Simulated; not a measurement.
A 7-atom cell of SnSb2Te4 started from a crystallographic database, relaxed with r2SCAN. The symmetry is R-3m (No. 166, trigonal); conventional cell a = 4.355 Å, c = 43.170 Å, 33.76 Å³ an atom. Sn has 6 Te at 3.15 Å; Sb has 6 Te at 3.01–3.21 Å; Te has 3 Sb at 3.01 Å; Te has 3 Sn at 3.15 Å and 3 Sb at 3.21 Å.

```yaml
crystal:
  lattice:
    - [2.17745, 1.25715, 14.39011]
    - [-2.17745, 1.25715, 14.39011]
    - [0.00000, -2.51431, 14.39011]
  atoms:
    - { symbol: Sn, position: [0.00000, 0.00000, 0.00000] }
    - { symbol: Sb, position: [0.42323, 0.42323, 0.42323] }
    - { symbol: Sb, position: [0.57677, 0.57677, 0.57677] }
    - { symbol: Te, position: [0.12810, 0.12810, 0.12810] }
    - { symbol: Te, position: [0.87190, 0.87190, 0.87190] }
    - { symbol: Te, position: [0.28956, 0.28956, 0.28956] }
    - { symbol: Te, position: [0.71044, 0.71044, 0.71044] }
```

3 runs of a plane-wave code on this cell differ in the functional (and in the settings that go with it). Levels are in eV from each run's valence top; v1 is the last filled band, c1 the first empty one.

Run A, mean stress -0.8 GPa (compression positive):

| point | v2 | v1 | c1 | c2 |
| --- | --- | --- | --- | --- |
| Γ | -0.44 | -0.42 | 1.35 | 1.70 |
| T | -1.10 | 0.00 | 1.21 | 1.55 |
| H₂ | -1.18 | -0.75 | 2.10 | 2.44 |

Run B, mean stress -0.8 GPa (compression positive):

| point | v2 | v1 | c1 | c2 |
| --- | --- | --- | --- | --- |
| Γ | -0.43 | -0.38 | 0.84 | 1.17 |
| T | -1.03 | 0.00 | 0.70 | 1.03 |
| H₂ | -1.10 | -0.70 | 1.58 | 1.90 |

Run C, mean stress +0.1 GPa (compression positive):

| point | v2 | v1 | c1 | c2 |
| --- | --- | --- | --- | --- |
| Γ | -0.43 | -0.32 | 0.70 | 0.92 |
| T | -0.96 | 0.00 | 0.59 | 0.78 |
| H₂ | -1.03 | -0.65 | 1.36 | 1.68 |

Task: Match the runs to r2SCAN, HSE06, PBE0.

Result: A is PBE0, B is HSE06, C is r2SCAN. In order of the gap: r2SCAN 0.59, HSE06 0.70, PBE0 1.21 eV. The stress vanishes for r2SCAN, which relaxed the cell.

The values are computed, spin-unpolarised, and not measurements.

Spin-orbit coupling is left out, which matters wherever the heavy atoms make up the band edges.

The program warns that its thresholds are loose for a hybrid's stress.

Wall times with 7 atoms in the input: PBE band structure, 41 s on 2 threads; r2SCAN single point, 52 s on 2 threads; PBE relaxation, 95 s on 2 threads; r2SCAN relaxation, 2.5 min on 2 threads; HSE06 single point, 2.9 min on one NVIDIA H100 GPU, with 2 threads; PBE0 single point, 3.7 min on one NVIDIA H100 GPU, with 2 threads. They ran on 2 threads of AMD EPYC 7R13 (Zen 3), plus one NVIDIA H100 GPU for 2 of the runs. Each time covers all that its run computed. The hosts were shared, and the program was a development build.
